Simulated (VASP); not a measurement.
Wanted: the native input for a VASP 6.6.1 run.

```yaml
Task: single point
Functional: LDA
Potentials_or_basis: VASP PAW LDA potentials, release 64 (Ta_pv, N)
Cutoff: 520 eV
k_mesh: 7 × 7 × 4
Occupations: gaussian, width 0.05 eV
Spin: collinear spin, ferromagnetic start
Starting_moments: "[0.5, 0.5, 0.0, 0.0] μB"
Fixed_moment: 4 μB
Hubbard_terms: Ta d U = 6 eV
Further_INCAR_settings: ALGO = Normal; EDIFF = 1e-06
```

The structure of TaN lies in POSCAR:

```
TaN
1.0
    3.0480018400      0.0000000000      0.0000000000
   -1.5240009200      2.6396470300      0.0000000000
    0.0000000000      0.0000000000      4.9179997800
Ta N
2 2
Direct
    0.0000000000      0.0000000000      0.0000000000
    0.0000000000      0.0000000000      0.5000000000
    0.3333333333      0.6666666667      0.2500000000
    0.6666666667      0.3333333333      0.7500000000
```

One way to write it, as run:

INCAR

```
SYSTEM = TaN
PREC = Accurate
ENCUT = 520
EDIFF = 1E-6
ISMEAR = 0
SIGMA = 0.05
LREAL = .FALSE.
LASPH = .TRUE.
NELM = 100
ALGO = Normal
ISIF = 2
LWAVE = .FALSE.
LCHARG = .FALSE.
ISPIN = 2
MAGMOM = 0.5 0.5 0 0
LORBIT = 11
NUPDOWN = 4
LMAXMIX = 4
LDAU = .TRUE.
LDAUTYPE = 2
LDAUL = 2 -1
LDAUU = 6 0
LDAUJ = 0 0
LDAUPRINT = 1
GGA = CA
```

KPOINTS

```
Automatic mesh
0
G
  7 7 4
  0 0 0
```

Potentials or basis: VASP PAW LDA potentials, release 64 (Ta_pv, N).

Launch:

```sh
$ cat potpaw_LDA.64/Ta_pv/POTCAR potpaw_LDA.64/N/POTCAR > POTCAR
$ mpirun -np 1 vasp_std > vasp.out
```

It gave:

The pressure is 88.1 GPa. The net moment is 4.00 μB per cell, the site moments are Ta +1.51; N +0.10 μB and the valence electrons inside the program's atomic spheres are Ta 9.27; N 3.85.

Caveat: the moment is held away from its start; the pressure on the cell as given is tens of GPa; the total moment is fixed, so each spin has its own Fermi level.

Run time: 20 s on 1 thread of Intel(R) Xeon(R) Platinum 8488C (Sapphire Rapids) (shared host), peak memory 0.16 GiB.
